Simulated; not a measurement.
A plane-wave DFT run (scalar-relativistic PAW potentials unless the input names others): input and command.

```yaml
crystal:
  lattice:
    - [-2.7899795301, 2.7899795301, 2.3952031079]
    - [2.7899795301, -2.7899795301, 2.3952031079]
    - [2.7899795301, 2.7899795301, -2.3952031079]
  atoms:
    - { symbol: B, position: [0.25, 0.25, 0.0] }
    - { symbol: B, position: [0.75, 0.75, 0.0] }
    - { symbol: W, position: [0.670128019, 0.170128019, 0.8402560381] }
    - { symbol: W, position: [0.170128019, 0.329871981, 0.5] }
    - { symbol: W, position: [0.329871981, 0.829871981, 0.1597439619] }
    - { symbol: W, position: [0.829871981, 0.670128019, 0.5] }
basis:
  ecutwfc: "33.1 Ry"
kpoints:
  mp_grid: { grid: [15, 15, 15] }
hamiltonian:
  xc: pbesol
  pseudopotentials: { kind: paw, source: jth }
scf:
  occupations: { method: gaussian, width: 0.1 }
output:
  forces: true
  eigenvalues: true
  stress: true
```

```bash
dft run input.yaml --threads 2 --pin off --max-ram 5120MiB --backend cpu --events-out ev --progress --plain --runs-dir out
```

Abridged log:
```
Error: inconsistent input (hamiltonian.pseudopotentials.source, hamiltonian.xc, hamiltonian.pseudopotentials.xc_functional): this build's library has no table of `source: jth` for `kind: paw` and the PBEsol files: it has one for `kind: paw` and the PBE files, or for `kind: paw` and the LDA files. Leave `source` out
```

Apart from outputs and empty bands, the input differs from a reference run on usual settings in kpoints.mp_grid.grid: [10, 10, 10] → [15, 15, 15]; basis.ecutwfc: 420 → "33.1 Ry"; hamiltonian.pseudopotentials: not typed → {"kind": "paw", "source": "jth"}. The reference, at the same geometry (not necessarily relaxed), gave pressure -7.96 GPa, largest force 0.003 eV/Å, no gap on the mesh. The program refused this input.